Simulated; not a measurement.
Mg on a Ba site in BaS

Level of theory: DFT PBE, scalar-relativistic, plane waves, PAW. Run with 420 eV cutoff, 2×2×2 k-mesh, shifted by half a step, Gaussian smearing of 0.01 eV, collinear spin in charge +1, -1 alone.

Host crystal, relaxed:

```xyz
2
Lattice="0.0000 3.2143 3.2143 3.2143 0.0000 3.2143 3.2143 3.2143 0.0000" Properties=species:S:1:pos:R:3 pbc="T T T"
Ba    0.0000    0.0000    0.0000
S     3.2143    3.2143    3.2143
```

Supercell of 32 atoms, rows in host cell vectors: 1 -3 1; 1 1 -3; 1 1 1. Atoms relax at the host's cell, keeping the symmetry that the supercell leaves at the site. The cell is small, so energies carry finite-size errors of tenths of an eV. The host's Kohn–Sham gap is 2.23 eV. Atoms are taken from and returned to the elements' standard states. Charged cells are corrected for image charges with the computed static dielectric tensor (mean 15.3) and aligned with the host's potential at far atoms (alignment terms reach 0.47 eV; the program doubts the alignment in some charges, where it is up to 0.47 eV). No band-filling term is added, and the Fermi level counts from the host's valence band top.

Spin-orbit coupling is left out, which matters for the bands and energies of heavy elements.

Defect: Mg on a Ba site at (0.000, 0.000, 0.000) of the host cell.

Task: What is the formation energy of the neutral defect?

Result: 2.84 eV.

Task: Does the neutral defect carry a moment, and how do its surroundings relax?

Result: The neutral run had no spin polarisation, so a moment wasn't tested. The nearest neighbours before are 6 S at 3.21 Å; after relaxation the atoms near the site are 6 S at 2.99 Å; the largest move is 0.22 Å.

Task: Charges +1, 0, -1 were computed. Which is stable where in the gap?

Result: Among the charges computed the stable one is +1 at the valence band top, changing to 0 at 0.03 eV. In charge -1 the extra carrier would gain by moving to a band edge of the host, so it isn't bound in the gap. In charge +1, -1 the cell has partly filled bands: a level of the defect may be part filled, the carrier may sit in the host's bands, or levels may cross between the k points, so transitions that involve it are doubtful. Without the alignment that the program doubts, the level (+1/0) would lie at -0.44 eV, outside the gap, so these runs don't decide whether the defect changes charge there. Levels between neighbouring charges: (+1/0) 0.03 eV, (0/-1) 2.67 eV.

Run times: 7 of the runs behind this took 3.5 to 60 s of wall time each (median 25 s), on 1 to 10 threads of Intel Xeon Platinum 8259CL (Skylake/Cascade Lake) or Intel Xeon Platinum 8375C (Ice Lake), where recorded. Of these: PBE single point, 7.5 s on 4 threads; PBE relaxation (3 runs), 40 to 60 s each on 4 threads. Launch command of the longest: `dft run input.yaml --threads 4 --pin off --max-ram 6144MiB --backend cpu --events-out ev --progress --plain --runs-dir out`. This isn't a like-for-like benchmark. Some machines were shared, and the program was a development build.
